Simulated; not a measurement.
# Cd2SeS: equation of state with LDA

The system is Cd2SeS.

```
CELL_PARAMETERS angstrom
4.29765 0.00000 0.00000
-2.14883 3.72188 0.00000
0.00000 0.00000 7.00787
ATOMIC_POSITIONS crystal
Cd 0.33333 0.66667 0.00964
Cd 0.00000 0.00000 0.49023
Se 0.33333 0.66667 0.62575
S 0.00000 0.00000 0.12238
```

The cell comes from a database or a generator and needn't be the stable form of this composition.

* Program: an electronic-structure code
* Task: equation of state
* Functional: LDA
* Potentials or basis: all-electron LAPW, scalar-relativistic
* Basis error allowed: 0.002 eV/atom
* k mesh: 7 × 7 × 4
* Occupations: fermi-dirac, width 0.05 eV
* Spin: no spin polarisation

The equilibrium volume is 25.46 Å³/atom (rough: see the caveat) and the bulk modulus at fixed shape and positions is 63 GPa (rough).

Energy against volume, from the lowest point:
| volume (Å³/atom) | energy (meV/atom) |
| --- | --- |
| 26.342 | 0.00 |
| 26.902 | 8.80 |
| 27.463 | 21.10 |
| 28.023 | 36.47 |
| 28.584 | 54.58 |
| 29.144 | 75.07 |
| 29.705 | 97.67 |

All runs of the series together: 4.3 min on 2 threads of Arm Neoverse V1, with other jobs on the host.

Caveat: the minimum lies near or beyond the end of the volumes run; the cell was scaled at fixed shape and fractional positions, which overstates the stiffness of a crystal with free parameters, most of all of layers and chains.
